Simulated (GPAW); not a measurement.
**HfS2: single point with PBE+U**

The system is HfS2.

```
CELL_PARAMETERS angstrom
3.63966 0.00000 0.00000
-1.81983 3.15204 0.00000
0.00000 0.00000 6.05556
ATOMIC_POSITIONS crystal
Hf 0.00000 0.00000 0.00000
S 0.33333 0.66667 0.23605
S 0.66667 0.33333 0.76395
```

The cell is a database's computed one.

```json
{"Program": "GPAW 26.7.0", "Task": "single point", "Functional": "PBE", "Potentials or basis": "PAW data sets generated in the run's folder for this functional", "Cutoff": "500 eV", "Basis": "pw", "k mesh": "7 × 7 × 4", "Occupations": "fermi-dirac, width 0.05 eV", "Spin": "no spin polarisation", "Hubbard terms": "Hf d U = 2 eV", "Maxiter": "80"}
```

The pressure is 4.4 GPa. The largest force is 0.483 eV/Å. The band gap on the k mesh is 1.58 eV, indirect (least direct gap 2.29 eV).

Forces on the atoms (eV/Å):
```
Hf   0.000  0.000  0.000
S    0.000  0.000  0.483
S    0.000  0.000 -0.483
```

Stress tensor (GPa, compression positive):
```
4.53 0.00 0.00
0.00 4.53 0.00
0.00 0.00 4.26
```

Levels at points of the mesh, in eV from the valence-band top:
```
           k point  band 8  band 9  band 10  band 11  band 12  band 13  band 14  band 15  band 16  band 17
(0.00, 0.00, 0.00)   -2.69   -2.69    -0.06    -0.05    -0.05     2.52     2.52     3.16     5.50     5.68
(0.00, 0.00, 0.50)   -2.67   -2.67    -1.59    -0.13    -0.13     2.48     2.48     3.35     5.99     5.99
```

It took 23 s on 1 thread of Arm Neoverse V1, on a shared host, peak memory 0.17 GiB.

The gap isn't set beside the measured one, since this odd mesh misses points on the zone boundary.

Caveat: the cutoff is short for stress and forces, so pressures can be off by a GPa or more; spin-orbit coupling is left out, which moves the levels of the heavy elements; an odd mesh through Γ misses points on the zone boundary, where band edges often lie; this functional lacks dispersion, which binds the layers, so the pressure and a relaxed spacing across them are unreliable.
